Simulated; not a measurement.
Runs of the program on CO2. It takes space group P4_2/mnm (No. 136, tetragonal). The conventional cell has a = 4.227 Å, b = 4.227 Å, c = 4.688 Å, α = 90.00°, β = 90.00°, γ = 90.00°. O (site symmetry m2m) has 1 C at 1.17 Å as nearest neighbours. C (site symmetry mmm) has 2 O at 1.17 Å as nearest neighbours. The cell comes from a database or a generator and needn't be the stable form of this composition.

| level | cutoff (eV) | gap on the mesh (eV) | pressure (GPa) | relaxed volume (Å³/atom) |
| --- | --- | --- | --- | --- |
| BLYP | 420 | (d) | 0.0 | 23.73 |
| PBEsol | 420 | 6.59 | 0.0 | 16.82 |
| LDA | 420 | 6.53 | 0.0 | 12.32 |
| revPBE | 420 | 6.67 | 0.0 | (c) |
| RPBE | 420 | 6.46 | 0.0 | (b) |
| r2SCAN | 500 | 7.29 | 0.0 | (a) |

Alike in all rows: task relaxation of cell and atoms; potentials or basis built-in PAW; no spin polarisation; cell relaxed; k mesh 6 × 6 × 6; smearing fermi-dirac 0.05 eV.

**Question.** Estimate the missing entries.

**Answer.** (a) 14.74; (b) 23.05; (c) 25.37; (d) 6.51.

Caveats: the plane-wave basis is chosen anew once the cell has moved, so the energies of steps on either side of that aren't comparable; the PAW data sets come from PBE, with cores solved anew for the run's functional, which leaves a small shift of forces and pressure; the volume moved by over 15 % (some runs).

A k mesh can miss the band edges.

Runs at the PBE level aren't shown here.

Wall times with 6 atoms in the input: LDA cell relaxation, 23 s; r2SCAN cell relaxation, 32 s; PBEsol cell relaxation, 37 s; RPBE cell relaxation, 51 s; revPBE cell relaxation, 67 s; BLYP cell relaxation, 78 s. They ran on 2 threads of Arm Neoverse V2. The times give a sense of scale, and aren't a controlled comparison. The hosts were shared with other jobs. The program was a development build.
